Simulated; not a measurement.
# Convergence notes, G0W0 on SnSeS (P3m1)

SnSeS (P3m1) from a database of computed structures, relaxed with r2SCAN+rVV10; one-shot G0W0 without spin-orbit coupling. Spin-unpolarised throughout; all numbers are computed.

```
Sn Se S
1.0
     3.74356    0.00000    0.00000
    -1.87178    3.24202    0.00000
     0.00000    0.00000    6.09684
Sn Se S
1 1 1
Direct
  0.33333 0.66667 0.00783
  0.00000 0.00000 0.74672
  0.66667 0.33333 0.24545
```

Gaps are read over the mesh points alone. G0W0 here is at a finite number of bands, screening cutoff and k mesh, not at the basis limit.
```csv
start,potentials,frequency model,mesh,empty bands,screening cutoff (eV),Kohn-Sham gap (eV),G0W0 gap (eV),rough cost
r2SCAN,PAW,contour deformation,6×6×2,120,80,1.31,1.82,100 core-seconds
r2SCAN,PAW,contour deformation,6×6×2,278,140,1.31,1.84,8 core-minutes
r2SCAN,PAW,contour deformation,6×6×2,511,210,1.31,1.85,40 core-minutes
HSE06,PAW,contour deformation,6×6×2,278,140,1.72,2.03,10 core-minutes
LDA,PAW,contour deformation,6×6×2,278,140,0.88,1.54,7 core-minutes
PBE,PAW,contour deformation,6×6×2,278,140,1.02,1.67,7 core-minutes
r2SCAN,PAW,Godby-Needs pole,6×6×2,278,140,1.31,1.88,8 core-minutes
r2SCAN,PAW,contour deformation,6×6×4,120,80,1.31,1.80,5 core-minutes
r2SCAN,norm-conserving,contour deformation,6×6×2,278,140,1.32,1.87,14 core-minutes
```

G0W0 moves the gap on the mesh from 1.31 eV (r2SCAN) to 1.85 eV (A to L). Renormalisation factors Z lie between 0.71 and 0.80.

Raising bands and cutoff together moves the gap by +0.02 eV (80 to 140 eV), then +0.01 eV (140 to 210 eV); the last step is small, which bounds nothing strictly. Starting from HSE06 (1.72 eV against r2SCAN's 1.31 eV) gives 2.03 eV, +0.19 eV from G0W0@r2SCAN at the same screening cutoff. Starting from LDA (0.88 eV against r2SCAN's 1.31 eV) gives 1.54 eV, -0.30 eV from G0W0@r2SCAN at the same screening cutoff. Starting from PBE (1.02 eV against r2SCAN's 1.31 eV) gives 1.67 eV, -0.17 eV from G0W0@r2SCAN at the same screening cutoff. The Godby-Needs plasmon pole differs from contour deformation by +0.04 eV. A 6×6×4 mesh in place of 6×6×2 changes the opening over r2SCAN by -0.01 eV (the gap on the mesh by -0.02 eV). Norm-conserving potentials (wave cutoff 1230 eV against 500 eV) shift the quasiparticle gap by +0.03 eV and the r2SCAN gap by +0.01 eV. r2SCAN runs take a wave cutoff of 500 eV.

Hardware for the timed runs behind this: 2 threads of Arm Neoverse V2. The hosts were shared with other jobs. The program was a development build.
